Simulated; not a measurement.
**Ti$_{2}$Ga: how the free axis answers a strain**

Ti$_{2}$Ga, P6_3/mmc, a = 4.475 Å, c = 5.386 Å. The structure is a COD entry; whether it is the stable form wasn't checked. The program: PBEsol, PAW, 420 eV, Γ-centred 12×12×8 mesh on 6 atoms, Gaussian smearing 0.10 eV; no spin polarisation. Series: biaxial strain in the a-b plane, c and atoms relaxed; x is the strain in per cent. y is the change of c in per cent of 5.386 Å.

| x (%) | y (%) |
| --- | --- |
| -6.0 | ? |
| -4.0 | 2.35 |
| -2.0 | 1.11 |
| 0.0 | 0.00 |
| 2.0 | -1.04 |
| 4.0 | -1.93 |
| 6.0 | -2.58 |

**Question.** Fit y = c1 x + c2 x² to the other rows, say what c1 measures, and predict the missing y.

**Answer.** Least squares on the rows shown. y = −0.5296 x + 0.01549 x². With no stress along c, c1 = −2C13/C33 = -0.530. At x = -6.0 the fit asked for gives 3.74 %. The run gave 3.73 %, so the fit is 0.01 % too high, within the rms miss on the fitted rows (0.04 %).

Time and hardware: 7 of the runs behind this (inputs of 6 atoms) took 14 s to 2 min of wall time each (median 1.8 min), on one thread of Arm Neoverse V1 or Intel Xeon Platinum 8488C (Sapphire Rapids). The hosts were shared, so the times are rough. The program was a development build.
